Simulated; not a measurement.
(001) superlattice of 2 and 2 atomic planes of zincblende CdTe and MgTe, in-plane a of CdTe, 4 atoms

A calculation with the program (PAW, plane waves); the settings stand in the input.

Input:

```yaml
crystal:
  lattice:
    - [3.244638, 3.244638, 0.000000]
    - [-3.244638, 3.244638, 0.000000]
    - [0.000000, 0.000000, 6.445118]
  atoms:
    - { symbol: Cd, position: [0.998432, 0.007849, 0.003346] }
    - { symbol: Te, position: [0.499504, 0.000602, 0.254327] }
    - { symbol: Te, position: [0.993995, 0.502195, 0.755529] }
    - { symbol: Mg, position: [0.496599, 0.496214, 0.501601] }
kpoints:
  mp_grid: { grid: [4, 4, 2] }
basis: { ecutrho_ratio: 8 }
hamiltonian:
  xc: pbesol
  dispersion: rvv10
scf:
  occupations: { method: fermi_dirac, width: 0.01 }
  max_iter: 9
output:
  forces: true
  eigenvalues: true
  stress: true
```

Launch command:

```sh
dft run in.yaml --threads 7 --pin off --max-ram 13300MiB --runs-dir r --events-out ev --progress --plain
```

The output:

```
Error: inconsistent input (hamiltonian.dispersion, hamiltonian.xc): `dispersion: rvv10` has no transferable b for PBE exchange — Sabatini et al. (2013) fitted b=6.3 to rPW86, and the PBE refits of Peng & Perdew (2017) are task-dependent (b=6.6 S22 / b=10.0 layered). Use `xc: {exchange: rpw86, correlation: pbe}` for the original rVV10 or `xc: r2scan` for the r²SCAN+rVV10 pairing
```

The program refused the input.
